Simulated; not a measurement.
# LuPd3: elastic constants, part 4 of 4

This session takes LuPd3 and sets out to find the equilibrium cell, tighten the relaxation for response calculations and get the elastic tensor.

DFT PBE, scalar-relativistic, plane waves, PAW. Earlier steps stand in the parts before.

## Step 5: Strained cells: the elastic tensor

File input.yaml:

```yaml
crystal:
  lattice:
    - [4.0892232786, 0.0, 0.0]
    - [0.0, 4.0892232786, 0.0]
    - [0.0, 0.0, 4.0892232786]
  atoms:
    - { symbol: Lu, position: [0.0, 0.0, 0.0] }
    - { symbol: Pd, position: [0.0, 0.5, 0.5] }
    - { symbol: Pd, position: [0.5, 0.0, 0.5] }
    - { symbol: Pd, position: [0.5, 0.5, 0.0] }
basis:
  ecutwfc: 420
kpoints:
  mp_grid: { grid: [10, 10, 10] }
hamiltonian:
  xc: pbe
scf:
  occupations: { method: fermi_dirac, width: 0.15 }
output:
  forces: true
  stress: true
  eigenvalues: true
elastic:
  mode: relaxed_ion
  amplitude: 0.005
  stencil: two_point
```

Command:

```bash
$ dft run input.yaml --threads 2 --pin off --max-ram 5120MiB --backend cpu --events-out ev --progress --plain --runs-dir out
```

Log:

```text
Warning: RAYON_NUM_THREADS=2 ignored (pool sized by the plan → 2); use --threads N
band count auto-derived: 50 (N_el = 79.0; filled up to band 40; 48 by the electrons, moments and atoms)
Engine: dft, x86_64-unknown-linux-gnu
Pseudopotentials: kind: paw
Pseudopotential: Lu, paw, valence charge 25, recommended cutoff 420 eV (normal), Lu.paw
Pseudopotential: Pd, paw, valence charge 18, recommended cutoff 420 eV (normal), Pd.paw
Functional definition: PBE
  parameter kappa = 0.804
  parameter beta = 0.06672455060314922
  exchange = pbe_x(kappa = kappa, mu = beta*pi^2/3)
  correlation = pbe_c(beta = beta)
Crystal: 4 atoms, lattice volume = 68.379 Å³
Basis set: ecut = 420 eV, 1357 PW (Γ), exchange–correlation on 60×60×60 points (8 copies of the dense FFT grid, shifted against one another)
Bands: 50, of which v1, the nominal top of the filled ones, is band 40 counted from 1 (39 counted from 0)
Symmetry: 48 space group operations
Space group: Pm-3m (ITA 221), of the structure as read, at distance tolerance 4.1e-5 Å
k-points: 56 of 1000
Non-local potential: Lu, projectors of the file, l = 0: 3, l = 1: 2, l = 2: 2, l = 3: 3
Non-local potential: Pd, projectors of the file, l = 0: 2, l = 1: 2, l = 2: 2, l = 3: 1
PAW form: soft (Blöchl's): semilocal exchange-correlation on the pseudo side does not see the compensation charge
PAW one-centre angular grid: Lu, 590 points (default); XC on 64 Gauss nodes
PAW one-centre angular grid: Pd, 590 points (default); XC on 64 Gauss nodes
Initial density: superposition of atomic densities (neutral atoms: chi_scale 0, normalization atom), corrected by the library's trained network
Initial wavefunctions: pseudopotential atomic-orbital guess
Functional: x = pbe(κ = 0.804, μ = 0.2195149727645171), c = pbe(β = 0.06672455060314922)
SCF iter   1: F=—  HF=-35654.570837 eV  |F-HF|=—  |Δ(HF+E_count)|=         —  Δρ=2.13e-3  dr2=1.95e-3  ethr=1.77e-3  ⟨swp⟩=7.0  Hψ=12270  notcnv=0  defer=7
preconditioner: auto → Kerker (q_TF=auto, 2.795 Å⁻¹)  [metal: Δε(μ)=0.059 eV  Ē_g=11.578 eV  σ=0.150 eV  W_gap=0.10  n_scr=26 (ndim 8)  ℏωp=32.7 eV  f_vac=0.000  D(μ)=1.95/eV (n_scr^D=18)]
SCF iter   2: F=—  HF=-35654.566447 eV  |F-HF|=—  |Δ(HF+E_count)|=   4.39e-3  Δρ=1.15e-3  dr2=7.49e-4  ethr=2.46e-6  ⟨swp⟩=3.2  Hψ=7447  notcnv=0  defer=5
SCF iter   3: F=—  HF=-35654.566604 eV  |F-HF|=—  |Δ(HF+E_count)|=   1.57e-4  Δρ=6.30e-4  dr2=2.40e-4  ethr=9.48e-7  ⟨swp⟩=2.1  Hψ=4788  notcnv=0  defer=5
SCF iter   4: F=—  HF=-35654.566450 eV  |F-HF|=—  |Δ(HF+E_count)|=   1.54e-4  Δρ=2.50e-4  dr2=7.98e-5  ethr=3.03e-7  ⟨swp⟩=2.5  Hψ=5222  notcnv=0  defer=5
SCF iter   5: F=—  HF=-35654.566465 eV  |F-HF|=—  |Δ(HF+E_count)|=   1.49e-5  Δρ=7.39e-5  dr2=7.13e-6  ethr=1.01e-7  ⟨swp⟩=2.0  Hψ=3997  notcnv=0  defer=5
SCF iter   6: F=—  HF=-35654.566468 eV  |F-HF|=—  |Δ(HF+E_count)|=   2.53e-6  Δρ=2.80e-5  dr2=5.50e-7  ethr=9.03e-9  ⟨swp⟩=2.0  Hψ=4265  notcnv=0  defer=5
SCF iter   7: F=—  HF=-35654.566468 eV  |F-HF|=—  |Δ(HF+E_count)|=   1.09e-7  Δρ=9.11e-6  dr2=3.69e-8  ethr=6.96e-10  ⟨swp⟩=2.4  Hψ=4854  notcnv=0  defer=5
SCF iter   8: F=—  HF=-35654.566468 eV  |F-HF|=—  |Δ(HF+E_count)|=   1.18e-8  Δρ=2.20e-6  dr2=2.84e-9  ethr=4.67e-11  ⟨swp⟩=2.9  Hψ=5275  notcnv=0  defer=5
SCF iter   9: F=—  HF=-35654.566468 eV  |F-HF|=—  |Δ(HF+E_count)|=  4.29e-10  Δρ=9.84e-7  dr2=7.51e-10  ethr=3.60e-12  ⟨swp⟩=2.3  Hψ=4749  notcnv=0  defer=5
SCF iter  10: F=—  HF=-35654.566468 eV  |F-HF|=—  |Δ(HF+E_count)|=  1.75e-10  Δρ=3.75e-7  dr2=1.09e-10  ethr=9.51e-13 (applied; sched 1.00e-12)  ⟨swp⟩=2.0  Hψ=4679  notcnv=0  defer=7
SCF iter  11: F=—  HF=-35654.566468 eV  |F-HF|=—  |Δ(HF+E_count)|=  7.28e-12  Δρ=9.67e-8  dr2=6.19e-12  ethr=1.38e-13 (applied; sched 1.00e-12)  ⟨swp⟩=2.0  Hψ=4634  notcnv=0  defer=32
SCF iter  12: F=—  HF=-35654.566468 eV  |F-HF|=—  |Δ(HF+E_count)|=    0.00e0  Δρ=2.02e-8  dr2=3.28e-13  ethr=7.84e-15 (applied; sched 1.00e-12)  ⟨swp⟩=2.1  Hψ=4646  notcnv=0  defer=93
SCF iter  13: F=-35654.566468 eV  HF=-35654.566468 eV  |F-HF|=1.46e-11  |Δ(HF+E_count)|=    0.00e0  Δρ=3.26e-9  dr2=6.38e-15  ethr=1.00e-12  ⟨swp⟩=11.1  Hψ=14828  notcnv=0
SCF 1 converged in 13 iterations: F = -35654.566468 eV  dr2 = 6.38e-15
Crystal: 4 atoms, lattice volume = 68.037 Å³
Symmetry: 16 space group operations
k-points: 126 of 1000
Initial density: handed on by an earlier stage of this run
Initial wavefunctions: those handed on with the density
iter 1 solved again at ethr=3.94e-6 eV; its pass at ethr=3.10e-3 eV (dr2=3.12e-3 eV) is discarded
SCF iter   1: F=—  HF=-35654.566049 eV  |F-HF|=—  |Δ(HF+E_count)|=         —  Δρ=1.60e-3  dr2=3.12e-3  ethr=3.94e-6  ⟨swp⟩=3.1  Hψ=30008  notcnv=0  defer=193
preconditioner: auto → Kerker (q_TF=auto, 2.797 Å⁻¹)  [metal: Δε(μ)=0.048 eV  Ē_g=11.609 eV  σ=0.150 eV  W_gap=0.08  n_scr=26 (ndim 8)  ℏωp=32.8 eV  f_vac=0.000  D(μ)=2.00/eV (n_scr^D=18)]
SCF iter   2: F=—  HF=-35654.565677 eV  |F-HF|=—  |Δ(HF+E_count)|=   3.72e-4  Δρ=8.42e-4  dr2=1.05e-3  ethr=3.94e-6  ⟨swp⟩=1.0  Hψ=6091  notcnv=0  defer=193
SCF iter   3: F=—  HF=-35654.565600 eV  |F-HF|=—  |Δ(HF+E_count)|=   7.68e-5  Δρ=3.95e-4  dr2=1.71e-4  ethr=1.33e-6  ⟨swp⟩=2.5  Hψ=10390  notcnv=0  defer=193
SCF iter   4: F=—  HF=-35654.565463 eV  |F-HF|=—  |Δ(HF+E_count)|=   1.37e-4  Δρ=2.16e-4  dr2=4.76e-5  ethr=2.17e-7  ⟨swp⟩=2.8  Hψ=11322  notcnv=0  defer=193
SCF iter   5: F=—  HF=-35654.565482 eV  |F-HF|=—  |Δ(HF+E_count)|=   1.93e-5  Δρ=1.05e-4  dr2=6.17e-6  ethr=6.03e-8  ⟨swp⟩=2.0  Hψ=10823  notcnv=0  defer=193
SCF iter   6: F=—  HF=-35654.565480 eV  |F-HF|=—  |Δ(HF+E_count)|=   1.82e-6  Δρ=5.31e-5  dr2=1.74e-6  ethr=7.82e-9  ⟨swp⟩=2.9  Hψ=12511  notcnv=0  defer=193
SCF iter   7: F=—  HF=-35654.565480 eV  |F-HF|=—  |Δ(HF+E_count)|=   9.32e-7  Δρ=1.46e-5  dr2=1.30e-7  ethr=2.21e-9  ⟨swp⟩=2.3  Hψ=10897  notcnv=0  defer=193
SCF iter   8: F=—  HF=-35654.565479 eV  |F-HF|=—  |Δ(HF+E_count)|=   4.05e-8  Δρ=2.08e-6  dr2=4.33e-9  ethr=1.65e-10  ⟨swp⟩=2.1  Hψ=10870  notcnv=0  defer=193
SCF iter   9: F=—  HF=-35654.565479 eV  |F-HF|=—  |Δ(HF+E_count)|=   2.01e-9  Δρ=6.35e-7  dr2=3.90e-10  ethr=5.49e-12  ⟨swp⟩=2.1  Hψ=11162  notcnv=0  defer=193
SCF iter  10: F=—  HF=-35654.565479 eV  |F-HF|=—  |Δ(HF+E_count)|=  5.82e-11  Δρ=1.70e-7  dr2=2.82e-11  ethr=4.94e-13 (applied; sched 1.00e-12)  ⟨swp⟩=2.0  Hψ=10297  notcnv=0  defer=209
SCF iter  11: F=—  HF=-35654.565479 eV  |F-HF|=—  |Δ(HF+E_count)|=  7.28e-12  Δρ=6.21e-8  dr2=3.12e-12  ethr=3.57e-14 (applied; sched 1.00e-12)  ⟨swp⟩=2.0  Hψ=10785  notcnv=0  defer=212
SCF iter  12: F=—  HF=-35654.565479 eV  |F-HF|=—  |Δ(HF+E_count)|=  7.28e-12  Δρ=1.76e-8  dr2=3.12e-13  ethr=3.95e-15 (applied; sched 1.00e-12)  ⟨swp⟩=2.0  Hψ=9688  notcnv=0  defer=213
SCF iter  13: F=-35654.565479 eV  HF=-35654.565479 eV  |F-HF|=0.00e0  |Δ(HF+E_count)|=    0.00e0  Δρ=7.59e-9  dr2=5.30e-14  ethr=1.00e-12  ⟨swp⟩=5.9  Hψ=29498  notcnv=0
SCF 2 converged in 13 iterations: F = -35654.565479 eV  dr2 = 5.30e-14
Crystal: 4 atoms, lattice volume = 68.721 Å³
iter 1 solved again at ethr=4.47e-10 eV; its pass at ethr=3.10e-3 eV (dr2=3.53e-7 eV) is discarded
SCF iter   1: F=—  HF=-35654.565410 eV  |F-HF|=—  |Δ(HF+E_count)|=         —  Δρ=1.31e-4  dr2=3.30e-7  ethr=4.47e-10  ⟨swp⟩=3.5  Hψ=30440  notcnv=0  defer=172
preconditioner: auto → Kerker (q_TF=auto, 2.792 Å⁻¹)  [metal: Δε(μ)=0.044 eV  Ē_g=11.549 eV  σ=0.150 eV  W_gap=0.07  n_scr=26 (ndim 8)  ℏωp=32.6 eV  f_vac=0.000  D(μ)=1.96/eV (n_scr^D=18)]
SCF iter   2: F=—  HF=-35654.565472 eV  |F-HF|=—  |Δ(HF+E_count)|=   6.23e-5  Δρ=6.67e-5  dr2=1.17e-7  ethr=4.18e-10  ⟨swp⟩=1.0  Hψ=6092  notcnv=0  defer=172
SCF iter   3: F=—  HF=-35654.565483 eV  |F-HF|=—  |Δ(HF+E_count)|=   1.04e-5  Δρ=3.09e-6  dr2=1.07e-8  ethr=1.48e-10  ⟨swp⟩=2.2  Hψ=9301  notcnv=0  defer=172
SCF iter   4: F=—  HF=-35654.565483 eV  |F-HF|=—  |Δ(HF+E_count)|=   4.52e-9  Δρ=2.42e-6  dr2=2.92e-9  ethr=1.35e-11  ⟨swp⟩=2.8  Hψ=11579  notcnv=0  defer=172
SCF iter   5: F=—  HF=-35654.565483 eV  |F-HF|=—  |Δ(HF+E_count)|=  6.55e-11  Δρ=6.04e-7  dr2=3.14e-10  ethr=3.70e-12  ⟨swp⟩=2.7  Hψ=10741  notcnv=0  defer=172
SCF iter   6: F=—  HF=-35654.565483 eV  |F-HF|=—  |Δ(HF+E_count)|=  5.09e-11  Δρ=1.79e-7  dr2=1.45e-11  ethr=3.97e-13 (applied; sched 1.00e-12)  ⟨swp⟩=2.1  Hψ=10806  notcnv=0  defer=206
SCF iter   7: F=—  HF=-35654.565483 eV  |F-HF|=—  |Δ(HF+E_count)|=  7.28e-12  Δρ=3.62e-8  dr2=8.09e-13  ethr=1.83e-14 (applied; sched 1.00e-12)  ⟨swp⟩=2.3  Hψ=11606  notcnv=0  defer=211
SCF iter   8: F=—  HF=-35654.565483 eV  |F-HF|=—  |Δ(HF+E_count)|=    0.00e0  Δρ=1.67e-8  dr2=2.26e-13  ethr=1.00e-12  ⟨swp⟩=6.0  Hψ=31004  notcnv=0
SCF iter   9: F=-35654.565483 eV  HF=-35654.565483 eV  |F-HF|=0.00e0  |Δ(HF+E_count)|=    0.00e0  Δρ=6.95e-9  dr2=3.61e-14  ethr=1.00e-12  ⟨swp⟩=5.7  Hψ=26305  notcnv=0
SCF 3 converged in 9 iterations: F = -35654.565483 eV  dr2 = 3.61e-14
Symmetry: 8 space group operations
k-points: 186 of 1000
iter 1 solved again at ethr=2.39e-7 eV; its pass at ethr=3.10e-3 eV (dr2=1.89e-4 eV) is discarded
SCF iter   1: F=—  HF=-35654.566027 eV  |F-HF|=—  |Δ(HF+E_count)|=         —  Δρ=3.74e-4  dr2=4.49e-5  ethr=2.39e-7  ⟨swp⟩=3.3  Hψ=45376  notcnv=0  defer=257
preconditioner: auto → Kerker (q_TF=auto, 2.795 Å⁻¹)  [metal: Δε(μ)=0.052 eV  Ē_g=11.579 eV  σ=0.150 eV  W_gap=0.09  n_scr=26 (ndim 8)  ℏωp=32.7 eV  f_vac=0.000  D(μ)=1.96/eV (n_scr^D=18)]
SCF iter   2: F=—  HF=-35654.566059 eV  |F-HF|=—  |Δ(HF+E_count)|=   3.23e-5  Δρ=2.09e-4  dr2=1.64e-5  ethr=5.68e-8  ⟨swp⟩=1.3  Hψ=9207  notcnv=0  defer=257
SCF iter   3: F=—  HF=-35654.566060 eV  |F-HF|=—  |Δ(HF+E_count)|=   1.36e-6  Δρ=4.01e-5  dr2=4.43e-7  ethr=2.07e-8  ⟨swp⟩=2.0  Hψ=15690  notcnv=0  defer=257
SCF iter   4: F=—  HF=-35654.566059 eV  |F-HF|=—  |Δ(HF+E_count)|=   1.43e-6  Δρ=1.39e-5  dr2=7.21e-8  ethr=5.61e-10  ⟨swp⟩=2.9  Hψ=17590  notcnv=0  defer=257
SCF iter   5: F=—  HF=-35654.566059 eV  |F-HF|=—  |Δ(HF+E_count)|=   2.98e-8  Δρ=7.85e-6  dr2=2.24e-8  ethr=9.13e-11  ⟨swp⟩=3.0  Hψ=17274  notcnv=0  defer=257
SCF iter   6: F=—  HF=-35654.566059 eV  |F-HF|=—  |Δ(HF+E_count)|=   1.70e-8  Δρ=3.87e-6  dr2=4.86e-9  ethr=2.84e-11  ⟨swp⟩=2.7  Hψ=17762  notcnv=0  defer=257
SCF iter   7: F=—  HF=-35654.566059 eV  |F-HF|=—  |Δ(HF+E_count)|=  3.13e-10  Δρ=7.63e-7  dr2=2.50e-10  ethr=6.15e-12  ⟨swp⟩=2.4  Hψ=16221  notcnv=0  defer=257
SCF iter   8: F=—  HF=-35654.566059 eV  |F-HF|=—  |Δ(HF+E_count)|=  2.18e-11  Δρ=1.41e-7  dr2=8.97e-12  ethr=3.16e-13 (applied; sched 1.00e-12)  ⟨swp⟩=2.0  Hψ=15734  notcnv=0  defer=304
SCF iter   9: F=—  HF=-35654.566059 eV  |F-HF|=—  |Δ(HF+E_count)|=    0.00e0  Δρ=2.86e-8  dr2=2.69e-13  ethr=1.13e-14 (applied; sched 1.00e-12)  ⟨swp⟩=3.1  Hψ=20460  notcnv=0  defer=306
SCF iter  10: F=-35654.566059 eV  HF=-35654.566059 eV  |F-HF|=1.46e-11  |Δ(HF+E_count)|=    0.00e0  Δρ=9.67e-9  dr2=3.73e-14  ethr=1.00e-12  ⟨swp⟩=5.9  Hψ=43321  notcnv=0
SCF 4 converged in 10 iterations: F = -35654.566059 eV  dr2 = 3.73e-14
iter 1 solved again at ethr=1.86e-10 eV; its pass at ethr=3.10e-3 eV (dr2=1.47e-7 eV) is discarded
SCF iter   1: F=—  HF=-35654.566008 eV  |F-HF|=—  |Δ(HF+E_count)|=         —  Δρ=9.39e-5  dr2=1.40e-7  ethr=1.86e-10  ⟨swp⟩=4.0  Hψ=50034  notcnv=0  defer=234
preconditioner: auto → Kerker (q_TF=auto, 2.795 Å⁻¹)  [metal: Δε(μ)=0.053 eV  Ē_g=11.578 eV  σ=0.150 eV  W_gap=0.09  n_scr=26 (ndim 8)  ℏωp=32.7 eV  f_vac=0.000  D(μ)=1.96/eV (n_scr^D=18)]
SCF iter   2: F=—  HF=-35654.566054 eV  |F-HF|=—  |Δ(HF+E_count)|=   4.55e-5  Δρ=4.77e-5  dr2=3.56e-8  ethr=1.78e-10  ⟨swp⟩=1.0  Hψ=8994  notcnv=0  defer=234
SCF iter   3: F=—  HF=-35654.566059 eV  |F-HF|=—  |Δ(HF+E_count)|=   5.31e-6  Δρ=1.04e-6  dr2=6.29e-10  ethr=4.51e-11  ⟨swp⟩=2.4  Hψ=14255  notcnv=0  defer=234
SCF iter   4: F=—  HF=-35654.566059 eV  |F-HF|=—  |Δ(HF+E_count)|=  7.86e-10  Δρ=7.09e-7  dr2=4.67e-10  ethr=7.96e-13 (applied; sched 1.00e-12)  ⟨swp⟩=3.0  Hψ=18697  notcnv=0  defer=273
SCF iter   5: F=—  HF=-35654.566059 eV  |F-HF|=—  |Δ(HF+E_count)|=  1.82e-10  Δρ=3.48e-7  dr2=8.38e-11  ethr=5.91e-13 (applied; sched 1.00e-12)  ⟨swp⟩=2.0  Hψ=15409  notcnv=0  defer=288
SCF iter   6: F=—  HF=-35654.566059 eV  |F-HF|=—  |Δ(HF+E_count)|=  2.91e-11  Δρ=1.68e-7  dr2=2.58e-11  ethr=1.06e-13 (applied; sched 1.00e-12)  ⟨swp⟩=2.0  Hψ=15639  notcnv=0  defer=304
SCF iter   7: F=—  HF=-35654.566059 eV  |F-HF|=—  |Δ(HF+E_count)|=    0.00e0  Δρ=3.64e-8  dr2=7.17e-13  ethr=3.26e-14 (applied; sched 1.00e-12)  ⟨swp⟩=2.2  Hψ=15882  notcnv=0  defer=305
SCF iter   8: F=-35654.566059 eV  HF=-35654.566059 eV  |F-HF|=0.00e0  |Δ(HF+E_count)|=    0.00e0  Δρ=8.85e-9  dr2=4.08e-14  ethr=1.00e-12  ⟨swp⟩=6.1  Hψ=46090  notcnv=0
SCF 5 converged in 8 iterations: F = -35654.566059 eV  dr2 = 4.08e-14
SCF converged after 13 iterations
Free energy (F): -35654.566468 eV
Harris-Foulkes:  -35654.566468 eV  (|F-HF|=1.46e-11)
Internal energy: -35654.413411 eV  (E = F + TS)
E sigma→0 (E₀):  -35654.489940 eV
Entropy (-TS):   -0.153057 eV (-38.264 meV/atom)
Fermi energy:    18.551585 eV
--- Per-component energies (eV) ---
  E_band       = -340.396760
  E_kinetic    = 1965.253943
  E_local      = -11508.079486  (includes V_loc(G=0)·N_el)
  E_nonlocal   = 1227.080628
  E_hartree    = 4755.374305
  E_xc         = -726.684748
  E_vxc        = -896.395279  (∫ρ·V_xc dr)
  E_paw        = -18626.368237  (= ΣΔE_a)
  E_vpaw       = -639.005769  (= ΣTr[D̂ρ^β])
  E_aug_tail   = 0.000589  (compensation charges beyond the density's cutoff)
  E_ewald      = -12740.990405
  E_smearing   = -0.153057  (= −TS)
  E_closure    = 0.000000  (closes the sum)
  Σ components = -35654.566468   (vs F -35654.566468, Δ=0.00e0)
--- Forces (eV/Å), atoms counted from 1 ---
  atom   1  Lu    -0.00000000     0.00000000     0.00000000
  atom   2  Pd     0.00000000     0.00000000     0.00000000
  atom   3  Pd    -0.00000000    -0.00000000     0.00000000
  atom   4  Pd     0.00000000     0.00000000     0.00000000
  max |Σ_I F_I| component: 6.18e-29 eV/Å
--- Stress (GPa, compression-positive) ---
       -0.004406      -0.000000       0.000000
       -0.000000      -0.004406       0.000000
        0.000000      -0.000000      -0.004406
  P = ⅓ Tr σ = -0.0044 GPa (-0.044 kbar)
--- Band table (eV; the first three rows and the last of 56) ---
  k-point 0: bands = ["-65.3953", "-65.3676", "-65.3676", "-36.8284", "-31.2067", "-31.2067", "-31.2067", "-31.1440", "-31.1440", "-31.1440", "-30.9939", "-30.9939", "-30.9939", "-7.5489", "-7.5489", "-7.5489", "11.8613", "13.9086", "13.9086", "14.0221", "14.3070", "14.3070", "14.3070", "14.4194", "14.4194", "14.4194", "14.4299", "14.4299", "14.4299", "14.4337", "16.3202", "16.3202", "16.3202", "17.5440", "17.5440", "18.0535", "18.4778", "18.4778", "18.4778", "21.9696", "21.9696", "21.9696", "22.4113", "22.4113", "24.8855", "24.8855", "24.8855", "29.1822", "29.5839", "29.5839"]
  k-point 1: bands = ["-65.3947", "-65.3682", "-65.3676", "-36.8285", "-31.2047", "-31.2047", "-31.2035", "-31.1446", "-31.1446", "-31.1441", "-30.9971", "-30.9954", "-30.9954", "-7.5558", "-7.5496", "-7.5496", "11.9838", "13.9536", "13.9820", "14.0793", "14.3055", "14.3429", "14.3429", "14.4191", "14.4191", "14.4226", "14.4436", "14.4539", "14.4539", "14.4728", "16.2721", "16.3548", "16.3548", "17.4843", "17.5532", "17.9927", "18.2792", "18.2792", "18.4779", "21.0744", "21.9654", "21.9654", "22.3467", "22.9098", "24.8560", "24.9455", "24.9455", "28.8895", "29.3689", "29.8353"]
  k-point 2: bands = ["-65.3930", "-65.3700", "-65.3676", "-36.8287", "-31.1990", "-31.1990", "-31.1949", "-31.1464", "-31.1464", "-31.1445", "-31.0058", "-30.9991", "-30.9991", "-7.5737", "-7.5514", "-7.5514", "12.3403", "14.0601", "14.1777", "14.2323", "14.3035", "14.3760", "14.3760", "14.4152", "14.4152", "14.4458", "14.5001", "14.5840", "14.6027", "14.6027", "16.1354", "16.4438", "16.4438", "17.3168", "17.5704", "17.7989", "17.7989", "17.8203", "18.4784", "19.7942", "21.8198", "21.8198", "22.1704", "23.1752", "24.7817", "25.2789", "25.2789", "27.9785", "29.5873", "30.2337"]
  k-point 55: bands = ["-65.3768", "-65.3768", "-65.3768", "-36.8261", "-31.2283", "-31.2283", "-31.2283", "-31.1699", "-31.0870", "-31.0870", "-31.0870", "-30.9649", "-30.9649", "-7.5873", "-7.5873", "-7.5873", "13.9015", "14.0568", "14.0568", "14.0568", "14.4115", "14.4230", "14.4230", "14.4230", "14.4322", "14.4322", "14.4322", "15.7824", "15.7824", "15.7824", "16.4376", "16.4376", "16.4376", "16.6476", "16.6476", "18.1682", "18.1682", "18.1682", "19.4570", "20.0006", "20.0006", "20.0006", "21.3657", "21.3657", "21.3657", "24.6094", "24.6094", "26.5344", "29.0462", "29.0462"]
--- Elastic constants: 2 strain directions × 2 members + reference (group order 48) ---
  dense FFT box of the reference and of every strained cell: 30×30×30
  strains applied: 11, 23; error gains: componentwise 1.00 (the most a stress slope's error grows in a printed constant), spectral 1.73 (1 for all six strains in a standard setting)
  C = ∂σ_k/∂η_j (tension-positive GPa; Voigt order 11 22 33 23 13 12):
       184.353    108.853    108.853     -0.000     -0.000     -0.000
       108.853    184.353    108.853     -0.000     -0.000     -0.000
       108.853    108.853    184.353     -0.000     -0.000     -0.000
        -0.000     -0.000      0.000     76.453      0.000      0.000
        -0.000     -0.000      0.000      0.000     76.453      0.000
        -0.000      0.000     -0.000      0.000      0.000     76.453
  reference stress σ⁰ (GPa):      0.004      0.004      0.004      0.000     -0.000      0.000
  C* (energy form; C + prestress term) asymmetry max|C*_kj − C*_jk| = 4.263e-14 GPa — a small one proves nothing (zero by symmetry where the batch's group is 432, −43m or m−3m); a large one is finite-difference/SCF noise where every solve meets its electron count
  moduli (Voigt/Reuss/Hill, GPa): K = 134.02/134.02/134.02   G = 60.97/54.22/57.60   E = 151.14   ν = 0.312
  mechanically stable: yes (min eigenvalue of sym C = 75.50 GPa)
  strain η (Voigt 11):  stress-route row diagonal C_11 = 184.35 GPa, energy-path curvature d²(F+E_count+ΔE)/dδ²/Ω₀ = 184.34 GPa
         δ    σ_11 (GPa)             F (eV)   n_scf  n_hpsi   n_pw
    -5.000e-3      -0.9305      -35654.5654795      13  177002   1357   relax 0 steps, max|allowed force component| 2.86e-29 eV/Å
     5.000e-3       0.9131      -35654.5654826       9  150538   1360   relax 0 steps, max|allowed force component| 3.63e-29 eV/Å
  strain η (Voigt 23):  stress-route row diagonal C_44 = 76.45 GPa, energy-path curvature d²(F+E_count+ΔE)/dδ²/Ω₀ = 76.48 GPa
         δ    σ_23 (GPa)             F (eV)   n_scf  n_hpsi   n_pw
    -5.000e-3      -0.3823      -35654.5660589      10  222565   1357   relax 0 steps, max|allowed force component| 1.42e-29 eV/Å
     5.000e-3       0.3823      -35654.5660589       8  188918   1357   relax 0 steps, max|allowed force component| 4.97e-29 eV/Å
```

Wall time 39 s (2 threads of AMD EPYC 9R14 (Zen 4), shared host); peak memory 0.8 GiB.

What follows for a polycrystal (Hill averages; density 12.002 g/cm³):

| quantity | value |
| --- | --- |
| bulk modulus B | 134.0 GPa |
| shear modulus G | 57.6 GPa |
| B/G | 2.33 |
| universal anisotropy index | 0.62 |
| sound speeds v_l, v_t | 4191, 2191 m/s |
| Debye temperature Θ | 283 K |

Young's modulus by Cartesian direction:

| direction | E (GPa) |
| --- | --- |
| (1, 0, 0) | 104 |
| (0, 1, 0) | 104 |
| (0, 0, 1) | 104 |
| (1, 1, 0) | 159 |
| (1, 0, 1) | 159 |
| (0, 1, 1) | 159 |
| (1, 1, 1) | 193 |

## Step 6: Results

This closing draws on all 4 parts. Changes of volume or cell count from the first structure of part 1.

```
                    quantity                                                                      value
                relaxed cell  a = 4.089 Å, b = 4.089 Å, c = 4.089 Å, α = 90.00°, β = 90.00°, γ = 90.00°
        space group (0.01 Å)                                                            Pm-3m (No. 221)
                      volume                                                              17.09 Å³/atom
 C11, C12, C44 (relaxed-ion)                                                           184, 109, 76 GPa
B, G, E (Hill) (relaxed-ion)                                                           134, 58, 151 GPa
 Poisson ratio (relaxed-ion)                                                                       0.31
           Debye temperature                                                                      283 K
```

The cell grew by 4.6 % in volume on relaxing. PBE usually gives cells somewhat too large. The tensor is positive definite (least eigenvalue 76 GPa), so the crystal resists every homogeneous strain. By Pugh's rule of thumb B/G = 2.33 (over 1.75) points to a ductile solid; Young's modulus ranges from about 104 to 193 GPa with direction. Spin-orbit coupling is left out for Lu. For a metal these values are sensitive to the k mesh.
